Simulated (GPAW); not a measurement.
# Cu2O (Cuprite) (Pn-3m) in GPAW: further runs, part 2 of 2

GPAW 26.7.0. Earlier steps stand in the parts before.

### Step 3. Band structure, revPBE

Contents of run.py:

```python
from ase.dft.bandgap import bandgap
from ase.io import read, write
from ase.units import GPa
from gpaw import GPAW, PW

atoms = read('Cu2O.xyz')

calc = GPAW(mode=PW(800),
            xc='revPBE',
            kpts={'size': (6, 6, 6), 'gamma': True},
            occupations={'name': 'fermi-dirac', 'width': 0.05},
            nbands=51,
            convergence={'density': 1e-05, 'energy': 1e-05},
            maxiter=150,
            txt='gpaw.txt')
atoms.calc = calc
energy = atoms.get_potential_energy()
forces = atoms.get_forces()
stress = atoms.get_stress()
calc.write('gs.gpw')
write('result.traj', atoms)
print(f'Energy: {energy:.6f} eV')
print('Forces (eV/A):')
print(forces.round(4))
print('Stress (GPa):', (stress / GPa).round(3))
print('Fermi level:', round(calc.get_fermi_level(), 4), 'eV')
print(f'Gap: {bandgap(calc)[0]:.4f} eV, direct: {bandgap(calc, direct=True)[0]:.4f} eV')

path = atoms.cell.bandpath('GXMGRX,MR', npoints=100, eps=1e-4)
bs_calc = calc.fixed_density(kpts=path, symmetry='off', nbands=72,
                             convergence={'bands': 'CBM+6.0', 'eigenstates': 1e-6}, txt='bands.txt')
bs = bs_calc.band_structure()
bs.write('bs.json')
print(f'Gap on the path: {bandgap(bs_calc)[0]:.4f} eV')
```

Contents of Cu2O.xyz:

```xyz
6
Lattice="4.2600000000 0.0000000000 0.0000000000 0.0000000000 4.2600000000 0.0000000000 0.0000000000 0.0000000000 4.2600000000" Properties=species:S:1:pos:R:3 pbc="T T T"
Cu     3.1950000000      1.0650000000      3.1950000000
Cu     3.1950000000      3.1950000000      1.0650000000
Cu     1.0650000000      3.1950000000      3.1950000000
Cu     1.0650000000      1.0650000000      1.0650000000
O      2.1300000000      2.1300000000      2.1300000000
O      0.0000000000      0.0000000000      0.0000000000
```

Potentials or basis: the program's PAW data sets (release 1.2.1) made for this functional, pw.

Started as:

```console
$ OMP_NUM_THREADS=1 python run.py
```

gpaw.txt:

```text
__  _  _
 | _ |_)|_||  |
 |__||  | ||/\| - 26.7.0

Input parameters:
  mode=PW(ecut=800.0),
  convergence={'density': 1e-05, 'energy': 1e-05},
  kpts=MonkhorstPack(size=(6, 6, 6), gamma=True),
  maxiter=150,
  nbands=51,
  occupations=Occupations(name='fermi-dirac', width=0.05),
  xc=XC(name='revPBE')

Diagonalizing LCAO Hamiltonian
Converting LCAO to pw mode
    .---------.
   /|         |
  / | Cu      |
 *  |         |
 |  |  O CuCu |
 |  .---------.
 | /Cu       /
 |/         /
 O---------*

Atoms  # Å, Bohr magnetons
|   | symbol |        x |        y |        z |    initial magnetic moments |
|---|--------|----------|----------|----------|-----------------------------|
| 0 |     Cu | 3.195000 | 1.065000 | 3.195000 | ( 0.0000,  0.0000,  0.0000) |
| 1 |     Cu | 3.195000 | 3.195000 | 1.065000 | ( 0.0000,  0.0000,  0.0000) |
| 2 |     Cu | 1.065000 | 3.195000 | 3.195000 | ( 0.0000,  0.0000,  0.0000) |
| 3 |     Cu | 1.065000 | 1.065000 | 1.065000 | ( 0.0000,  0.0000,  0.0000) |
| 4 |      O | 2.130000 | 2.130000 | 2.130000 | ( 0.0000,  0.0000,  0.0000) |
| 5 |      O | 0.000000 | 0.000000 | 0.000000 | ( 0.0000,  0.0000,  0.0000) |

Unit cell  # Å
| periodic |        x |        y |        z |  lengths |    angles |
|----------|----------|----------|----------|----------|-----------|
|      yes | 4.260000 | 0.000000 | 0.000000 | 4.260000 | 90.000000 |
|      yes | 0.000000 | 4.260000 | 0.000000 | 4.260000 | 90.000000 |
|      yes | 0.000000 | 0.000000 | 4.260000 | 4.260000 | 90.000000 |

Number of symmetries: 24
Symmetry operations  # r_c * U_cc + t_c -> r_c
|    | kind |            matrix            |
|----|------|------------------------------|
|  0 |  E   |  1, 0, 0,  0, 1, 0,  0, 0, 1 |
|  1 |  σ   |  1, 0, 0,  0, 0, 1,  0, 1, 0 |
|  2 |  σ   |  1, 0, 0,  0, 0,-1,  0,-1, 0 |
|  3 |  C2  |  1, 0, 0,  0,-1, 0,  0, 0,-1 |
|  4 |  σ   |  0, 1, 0,  1, 0, 0,  0, 0, 1 |
|  5 |  C3  |  0, 1, 0,  0, 0, 1,  1, 0, 0 |
|  6 |  C3  |  0, 1, 0,  0, 0,-1, -1, 0, 0 |
|  7 |  S4  |  0, 1, 0, -1, 0, 0,  0, 0,-1 |
|  8 |  C3  |  0, 0, 1,  1, 0, 0,  0, 1, 0 |
|  9 |  σ   |  0, 0, 1,  0, 1, 0,  1, 0, 0 |
| 10 |  S4  |  0, 0, 1,  0,-1, 0, -1, 0, 0 |
| 11 |  C3  |  0, 0, 1, -1, 0, 0,  0,-1, 0 |
| 12 |  C3  |  0, 0,-1,  1, 0, 0,  0,-1, 0 |
| 13 |  σ   |  0, 0,-1,  0, 1, 0, -1, 0, 0 |
| 14 |  S4  |  0, 0,-1,  0,-1, 0,  1, 0, 0 |
| 15 |  C3  |  0, 0,-1, -1, 0, 0,  0, 1, 0 |
| 16 |  S4  |  0,-1, 0,  1, 0, 0,  0, 0,-1 |
| 17 |  C3  |  0,-1, 0,  0, 0, 1, -1, 0, 0 |
| 18 |  C3  |  0,-1, 0,  0, 0,-1,  1, 0, 0 |
| 19 |  σ   |  0,-1, 0, -1, 0, 0,  0, 0, 1 |
| 20 |  C2  | -1, 0, 0,  0, 1, 0,  0, 0,-1 |
| 21 |  S4  | -1, 0, 0,  0, 0, 1,  0,-1, 0 |
| 22 |  S4  | -1, 0, 0,  0, 0,-1,  0, 1, 0 |
| 23 |  C2  | -1, 0, 0,  0,-1, 0,  0, 0, 1 |

BZ-sampling:
  Number of BZ points: 216
  Number of IBZ points: 20

  Monkhorst-Pack size: [6, 6, 6]
  Monkhorst-Pack shift: [0.08333333333333333, 0.08333333333333333, 0.08333333333333333]

K-points  # in reciprocal-cell coordinates
|     |                                coordinates |     weight |
|-----|--------------------------------------------|------------|
|   0 | (  0.00000000,   0.00000000,   0.00000000) | 0.00462963 |
|   1 | (  0.16666667,   0.00000000,   0.00000000) | 0.02777778 |
|   2 | (  0.16666667,   0.16666667,   0.00000000) | 0.05555556 |
|   3 | (  0.16666667,   0.16666667,   0.16666667) | 0.03703704 |
|   4 | (  0.33333333,   0.00000000,   0.00000000) | 0.02777778 |
|   5 | (  0.33333333,   0.16666667,   0.00000000) | 0.11111111 |
|   6 | (  0.33333333,   0.16666667,   0.16666667) | 0.11111111 |
|   7 | (  0.33333333,   0.33333333,   0.00000000) | 0.05555556 |
|   8 | (  0.33333333,   0.33333333,   0.16666667) | 0.11111111 |
|   9 | (  0.33333333,   0.33333333,   0.33333333) | 0.03703704 |
| ... |                                            |            |
|  19 | (  0.50000000,   0.50000000,   0.50000000) | 0.00462963 |

Plane wave coefficients: 4012
Cutoff: 800.0 eV

Spin-components: 1 (collinear spins)
Bands:           51
Projectors:      34
Spin-degeneracy: 2
Datatype:        complex128

Parallelization:
  kpt:    1
  domain: 1
  band:   1

Density:
  Valence electrons: 56.0
  Components: 1
  Grid points: [28 28 28]
  Charge: 0.0  # |e|

Potential:
  Grid points: [28 28 28]

species:
  Cu:
    name:    Copper
    Z:       29.0
    valence: 11
    core:    18
    charge:  0.0  # [|e|]
    compensation charges:
      type: gauss
      rc: 0.33  # [Å]
      lmax: 2
    cutoffs:
      filter: 2.06  # [Å]
      core: 2.43  # [Å]
    projectors
    | kind |    occ | energy [eV] | rcut [Å] |
    |------|--------|-------------|----------|
    |   4s |  1.000 |      -4.507 |    1.164 |
    |   4p |  0.000 |      -0.684 |    1.164 |
    |   3d | 10.000 |      -4.958 |    1.058 |
    |    s |        |      22.704 |    1.164 |
    |    p |        |      26.527 |    1.164 |
    |    d |        |      22.253 |    1.058 |

    Using partial waves for Cu as LCAO basis

  O:
    name:    Oxygen
    Z:       8.0
    valence: 6
    core:    2
    charge:  0.0  # [|e|]
    compensation charges:
      type: gauss
      rc: 0.21  # [Å]
      lmax: 2
    cutoffs:
      filter: 1.17  # [Å]
      core: 0.83  # [Å]
    projectors
    | kind |    occ | energy [eV] | rcut [Å] |
    |------|--------|-------------|----------|
    |   2s |  2.000 |     -23.998 |    0.688 |
    |   2p |  4.000 |      -8.969 |    0.598 |
    |    s |        |       3.214 |    0.688 |
    |    p |        |      18.243 |    0.598 |
    |    d |        |       0.000 |    0.619 |

    Using partial waves for O as LCAO basis

Reference energy: -184187.085538  # eV

eigensolver:
  PPCG
  Converge bands: occupied
  niter=2

density mixing:
  MSR1-Mixer
  Pratt-step length: 0.05
  Maximum mixing coefficient: 0.75
  Old densities: 10
  SVD Regularization: 0.005
  Good broyden scale: 1.0
  Trust region scale: 1.0
  Backstep threshold: 4.0
  History deletion threshold: 6.0
  Fourier metric: weight=20.0, sigma=0.015

occupation numbers:
  Fermi-Dirac:
    width: 0.0500  # eV

poisson solver:
  ecut: 6400.0  # eV

xc functional:
  name: revPBE with 2 nearest neighbor stencil

convergence criteria:
- Maximum integral of absolute [dens]ity change: 1e-05 electrons / valence electron
- Maximum [total energy] change in last 3 cyles: 1e-05 eV / valence electron
- Maximum integral of absolute [eigenst]ate change: 4e-08 eV^2 / valence electron
maximum number of iterations: 150

SCF iterations
|iter     | |      energy | eigst |  dens |
|---------|-|-------------|-------|-------|
|iter:   1| |  -31.004976 | +0.39 |       |
|iter:   2| |  -28.689583 | -1.55 | -0.98 |
|iter:   3| |  -25.207512 | -1.17 | -1.09 |
|iter:   4| |  -25.156849 | -3.02 | -1.71 |
|iter:   5| |  -25.136804 | -3.45 | -1.88 |
|iter:   6| |  -25.136076 | -4.26 | -2.41 |
|iter:   7| |  -25.136123 | -5.65 | -3.10 |
|iter:   8| |  -25.136134c| -6.18 | -3.64 |
|iter:   9| |  -25.136135c| -7.28 | -4.29 |
|iter:  10| |  -25.136134c| -8.05c| -4.55 |
|iter:  11| |  -25.136134c| -7.66c| -4.85 |
|iter:  12| |  -25.136134c| -8.38c| -5.84c|

Converged in 12 steps
Energy contributions relative to reference atoms: (reference = -184187.085538)

Energy contributions:
  Kinetic:          -6.259041
  Coulomb:          -3.262458
  Zero:              0.773104
  External:          0.000000
  Xc:              -16.387702
  Entropy:          -0.000075
  Spinorbit:         0.000000
  ----------------------------
  Free energy:     -25.136172
  Extrapolated:    -25.136134

dipole moment: (-11.952370, -11.952370, -11.952370)  # |e|*Ang

Fermi level: 5.798
Eigenvalues  # (at kpt = [0.000, 0.000, 0.000])
| band index |      eig [eV] | occ [0-2] |
|------------|---------------|-----------|
|          0 |       -14.712 |     2.000 |
|        ... |               |           |
|         20 |         3.705 |     2.000 |
|         21 |         3.705 |     2.000 |
|         22 |         3.893 |     2.000 |
|         23 |         3.893 |     2.000 |
|         24 |         3.893 |     2.000 |
|         25 |         5.476 |     1.997 |
[... 8 lines left out ...]
|         34 |        14.820 |     0.000 |
|         35 |        14.820 |     0.000 |
|        ... |               |           |
|         50 |        28.803 |     0.000 |

Gap: 0.548 eV
Transition (v -> c):
  (s=0, k=0, n=27, [0.00, 0.00, 0.00]) -> (s=0, k=0, n=28, [0.00, 0.00, 0.00])
No difference between direct/indirect transitions

Forces  # eV/Ang
|        x |        y |        z |
|----------|----------|----------|
| -0.00002 |  0.00002 | -0.00002 |  # Cu   0
| -0.00002 | -0.00002 |  0.00002 |  # Cu   1
|  0.00002 | -0.00002 | -0.00002 |  # Cu   2
|  0.00002 |  0.00002 |  0.00002 |  # Cu   3
|  0.00000 |  0.00000 |  0.00000 |  # O    4
|  0.00000 |  0.00000 |  0.00000 |  # O    5

Stress tensor  # eV/Ang^3
|         x |         y |         z |
|-----------|-----------|-----------|
| -0.055537 |  0.000000 |  0.000000 |
|  0.000000 | -0.055537 |  0.000000 |
|  0.000000 |  0.000000 | -0.055537 |

# Writing to gs.gpw (mode='')
```

Run time: 6.8 min. Hardware: 1 thread of Arm Neoverse V1, shared host; peak memory 0.87 GiB.

What came out:

| Property | Result |
| --- | --- |
| Free energy | -25.1362 eV |
| Pressure | 8.9 GPa |
| Band gap on the k mesh | 0.55 eV, direct |
| Band gap along the path | 0.55 eV, direct |

Levels at the corners of the path, in eV from the valence-band top:
```
point  band 26  band 27  band 28  band 29  band 30  band 31
    Γ     0.00     0.00     0.00     0.55     1.24     1.24
    X    -1.21    -0.39    -0.39     2.27     2.27     4.24
    M    -1.22    -0.66    -0.66     1.93     1.93     3.87
    Γ     0.00     0.00     0.00     0.55     1.24     1.24
    R    -0.57    -0.57    -0.57     2.46     2.46     2.46
    X    -1.21    -0.39    -0.39     2.27     2.27     4.24
    M    -1.22    -0.66    -0.66     1.93     1.93     3.87
    R    -0.57    -0.57    -0.57     2.46     2.46     2.46
```

Caveat: with these Cu and Au data sets, volumes or pressures lay over 1.5 % or 2 GPa off other programs in two to four cells of ten.

### Step 4. Comparison with measurements

Step 2. Against the measured gap of Cu2O, 2.17 eV (direct; quoted in “Importance of surface oxygen vacancies for ultrafast hot carrier relaxation and transport in Cu2O”, 2021, arxiv:2103.03167), the calculated 0.55 eV is off by -1.62 eV. So large a miss can be the level of theory's own, or it may mean another phase, state or a wrong row. The value is that of RPBE, without temperature or zero-point motion. Semilocal functionals fall short of measured gaps as a rule.

Step 3. Measured gap of Cu2O: 2.17 eV (direct; quoted in “Importance of surface oxygen vacancies for ultrafast hot carrier relaxation and transport in Cu2O”, 2021, arxiv:2103.03167). This calculation gives 0.55 eV (-1.62 eV). So large a miss can be the level of theory's own, or it may mean another phase, state or a wrong row. The value is that of revPBE, without temperature or zero-point motion. Semilocal functionals fall short of measured gaps as a rule.
